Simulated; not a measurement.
**CaAl₂Si₂H₄O₁₀: what each run costs**

Cell: 38 atoms, space group Cmcm, a = 5.279 Å, b = 5.279 Å, c = 13.122 Å, α = 90.00°, β = 90.00°, γ = 112.71°.

All runs are DFT with the program on 1 thread of Arm Neoverse V1 (aarch64; 8 cores open to the job, memory cap 3.0 GiB, no GPU), a shared host.

Q: Rank the runs by wall time, shortest first.
A. single point, PBE, 420 eV, 5×5×2 k-points, smearing 0.02 eV
B. single point at relaxed positions, r2SCAN, 500 eV, 5×5×2 k-points, smearing 0.02 eV
C. relaxation of the ions, PBE, 420 eV, 5×5×2 k-points, smearing 0.02 eV

A: A (95 s, 0.97 GiB), B (3.5 min, 1.5 GiB), C (5.3 min, 1 GiB).
